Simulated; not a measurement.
LiAlSi2H2O7 — field gradients at the nuclei

The cell is a Materials Project structure (computed, not necessarily an observed phase), taken as it stands.

```
CELL_PARAMETERS angstrom
4.99206 0.00000 0.00000
-0.00699 7.70566 0.00000
-0.01396 -3.59497 7.92217
ATOMIC_POSITIONS crystal
Li 0.86897 0.12467 0.30061
Li 0.36689 0.85383 0.68835
Al 0.87435 0.06299 0.62023
Al 0.36718 0.09319 0.09997
Si 0.30152 0.51382 0.10874
Si 0.37508 0.93733 0.38050
Si 0.80255 0.49709 0.89669
Si 0.86733 0.90300 0.89354
H 0.67544 0.46286 0.48559
H 0.79644 0.45746 0.32010
H 0.17355 0.51365 0.51590
H 0.29921 0.52921 0.68394
O 0.32995 0.56709 0.59114
O 0.18636 0.95764 0.91318
O 0.83428 0.67454 0.84156
O 0.73961 0.94122 0.73654
O 0.89129 0.30689 0.73995
O 0.19729 0.97123 0.54838
O 0.24292 0.04237 0.26847
O 0.70912 0.02686 0.07017
O 0.33450 0.33595 0.15773
O 0.98691 0.53684 0.06469
O 0.39486 0.70614 0.26988
O 0.67820 0.01918 0.43845
O 0.48583 0.49089 0.94500
O 0.83062 0.41363 0.40889
```

Sites (sets of like atoms) are named by element and the number of their first atom in this list.

The numbers come from a DFT calculation (PBEsol, plane waves and PAW, scalar-relativistic, 420 eV cutoff, Γ-centred 5×3×3 k-points, Fermi–Dirac smearing 0.02 eV).

Conventions: |V_zz| ≥ |V_yy| ≥ |V_xx|, η = (V_xx − V_yy)/V_zz, C_Q = eQV_zz/h. ν_Q = 3|C_Q|/[2I(2I − 1)].

⁷Li: I = 3/2, Q = -40.10 mb; 27Al: I = 5/2, Q = 146.6 mb; 2H: I = 1, Q = 2.858 mb; O-17: I = 5/2, Q = -25.58 mb. Q values from Pyykkö, Mol. Phys. 116, 1328 (2018).

| site | atoms (order as listed) | first shell | C_Q (MHz) | η | ν_Q (MHz) |
| --- | --- | --- | --- | --- | --- |
| Li1 | 1 | 4 O at 1.95–2.04 Å; also 2 O at 3.18–3.29 Å | -0.049 | 0.67 | 0.024 |
| Li2 | 2 | 4 O at 1.96–2.02 Å; also 3 O at 3.20–3.33 Å | -0.044 | 0.99 | 0.022 |
| Al3 | 3 | 4 O at 1.73–1.77 Å | -3.17 | 0.37 | 0.475 |
| Al4 | 4 | 4 O at 1.73–1.78 Å | -3.24 | 0.47 | 0.485 |
| H9 | 9 | 1 O at 0.99 Å; also 1 O at 1.96 Å | 0.233 | 0.12 | 0.350 |
| H10 | 10 | 1 O at 0.98 Å | 0.278 | 0.10 | 0.417 |
| H11 | 11 | 1 O at 0.99 Å; also 1 O at 1.95 Å | 0.232 | 0.12 | 0.348 |
| H12 | 12 | 1 O at 0.98 Å | 0.276 | 0.10 | 0.415 |
| O13 | 13 | 2 H at 0.98–0.99 Å, 1 Li at 2.02 Å; also 1 H at 1.96 Å | 8.30 | 0.81 | 1.24 |
| O14 | 14 | 1 Si at 1.64 Å, 1 Al at 1.77 Å, 1 Li at 2.00 Å | -3.75 | 0.65 | 0.562 |
| O15 | 15 | 2 Si at 1.63 Å, angle 150°; also 1 Li at 3.26 Å | -5.74 | 0.09 | 0.862 |
| O16 | 16 | 1 Si at 1.64 Å, 1 Al at 1.77 Å, 1 Li at 1.96 Å; also 1 Li at 3.20 Å | -3.94 | 0.58 | 0.591 |
| O17 | 17 | 1 Si at 1.60 Å, 1 Al at 1.73 Å, angle 152° | -4.44 | 0.15 | 0.666 |
| O18 | 18 | 1 Si at 1.64 Å, 1 Al at 1.77 Å, 1 Li at 1.98 Å | -4.06 | 0.65 | 0.608 |
| O19 | 19 | 1 Si at 1.64 Å, 1 Al at 1.78 Å, 1 Li at 1.96 Å; also 1 Li at 3.18 Å | -4.13 | 0.55 | 0.619 |
| O20 | 20 | 1 Si at 1.64 Å, 1 Al at 1.77 Å, 1 Li at 1.99 Å | -3.87 | 0.63 | 0.581 |
| O21 | 21 | 1 Si at 1.60 Å, 1 Al at 1.73 Å, angle 151° | -4.42 | 0.03 | 0.663 |
| O22 | 22 | 2 Si at 1.64 Å, angle 138° | -5.48 | 0.32 | 0.822 |
| O23 | 23 | 2 Si at 1.63–1.64 Å, angle 150°; also 1 Li at 3.34 Å | -5.85 | 0.18 | 0.877 |
| O24 | 24 | 1 Si at 1.64 Å, 1 Al at 1.77 Å, 1 Li at 1.95 Å | -4.06 | 0.62 | 0.609 |
| O25 | 25 | 2 Si at 1.64 Å, angle 139° | -5.49 | 0.36 | 0.824 |
| O26 | 26 | 2 H at 0.98–0.99 Å, 1 Li at 2.04 Å; also 1 H at 1.95 Å | 8.31 | 0.81 | 1.25 |

At O15, O17, O21, O22, O23 and O25 V_zz runs parallel to the line that joins its two neighbours (within 6°) in each case. At H9, H10, H11 and H12 V_zz points along its bond to O (within 3°) in each case. At O18 V_zz points along its shortest bond, to Si (within 12°).

Si has no stable isotope with a ground-state quadrupole moment in the table, so these sites are left out.

The lattice is static: at room temperature water may turn and average the couplings of its hydrogen.

Hardware: 1 thread of Intel Xeon Processor @ 2.50GHz (Skylake/Cascade Lake) (x86_64; 62 cores open to the job, memory cap 3.0 GiB, no GPU), a shared host with a load of 0.9 a core. Wall time 2.5 min, CPU time 2.5 min, peak memory 0.79 GiB.
